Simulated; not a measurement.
**SnS₂: Mn on a Sn site**

Theory: DFT PBE+D3(BJ), scalar-relativistic, plane waves, PAW. Run with 420 eV cutoff, 2×2×2 k-mesh, Gaussian smearing of 0.01 eV, collinear spin.

Host crystal, relaxed:

```
CELL_PARAMETERS angstrom
3.66851 0.00000 0.00000
-1.83425 3.17702 0.00000
0.00000 0.00000 11.65268
ATOMIC_POSITIONS crystal
Sn 0.33333 0.66667 0.62508
Sn 0.66667 0.33333 0.12508
S 0.66667 0.33333 0.75188
S 0.33333 0.66667 0.25188
S 0.00000 0.00000 0.99804
S 0.00000 0.00000 0.49804
```

Supercell of 42 atoms, rows in host cell vectors: 1 3 0; 2 -1 0; 0 0 -1. Atoms relax at the host's cell, keeping the symmetry that the supercell leaves at the site. The cell is small, so energies carry finite-size errors of tenths of an eV. The host's Kohn–Sham gap is 1.07 eV. Charged cells are corrected for image charges with the computed static dielectric tensor (mean 15.0) and aligned with the host's potential at far atoms (alignment terms reach 0.26 eV). No band-filling term is added, and the Fermi level counts from the host's valence band top.

Defect: Mn on a Sn site at (0.333, 0.667, 0.625) of the host cell.

(1) Does the neutral defect carry a moment, and how do its surroundings relax?

(2) Charges +1, 0, -1 were computed. Which is stable where in the gap?

Results:

(1) It changes the cell's moment by 3.00 μB. The nearest neighbours before are 6 S at 2.58 Å; after relaxation the atoms near the site are 3 S at 2.38 Å, 3 S at 2.39 Å; the largest move is 0.20 Å.

(2) Among the charges computed the stable one is +1 at the valence band top, changing to 0 at 0.10 eV, changing to -1 at 1.02 eV. In charge -1 the cell has partly filled bands: a level of the defect may be part filled, the carrier may sit in the host's bands, or levels may cross between the k points, so transitions that involve it are doubtful. Levels between neighbouring charges: (+1/0) 0.10 eV, (0/-1) 1.02 eV.

Cost: 4 runs of about 37 core-minutes in all, on Arm Neoverse V2 (shared hosts).